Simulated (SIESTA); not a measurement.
The system is MnAu.

```xyz
2
Lattice="3.2078 0.0000 0.0000 0.0000 3.2078 0.0000 0.0000 0.0000 3.2078" Properties=species:S:1:pos:R:3 pbc="T T T"
Au    0.0000    0.0000    0.0000
Mn    1.6039    1.6039    1.6039
```

The cell comes from a database or a generator and needn't be the stable form of this composition.

Program: SIESTA 5.4.2. Alike in all runs: task single point; level PBE; potentials or basis PseudoDojo 0.4 standard (PBE files), DZP (energy shift 0.003 Ry; two zetas on semicore shells); spin collinear, ferromagnetic start; cell as given; k mesh 8 × 8 × 8; smearing fermi-dirac 0.05 eV; grid cutoff 800 Ry; energy shift 0.003 Ry.

**Question.** Order these runs on this cell by their pressure, lowest first.
A. fixed moment (μB) 2.0
B. fixed moment (μB) 3.0
C. fixed moment (μB) 4.0
D. fixed moment (μB) 5.0
E. fixed moment (μB) 1.0

**Answer.** E (-15.3 GPa), A (-11.1 GPa), B (-5.4 GPa), C (1.1 GPa), D (8.4 GPa).

Caveats: short orbitals over semicore shells can move pressures by several GPa; the basis of atomic orbitals isn't converged, which shifts pressures, moduli and gaps; the total moment is fixed, so each spin has its own Fermi level; the moment is held away from its start (some runs).

Cost: 5 timed runs behind this (PBE single point; inputs of 2 atoms) took 2.1 to 3.5 min of wall time each (median 2.3 min), on one thread of Intel Xeon Platinum 8259CL (Skylake/Cascade Lake). Launch command of the longest: `siesta MnAu.fdf > MnAu.out 2>&1`. The hosts were shared, so the times are rough.
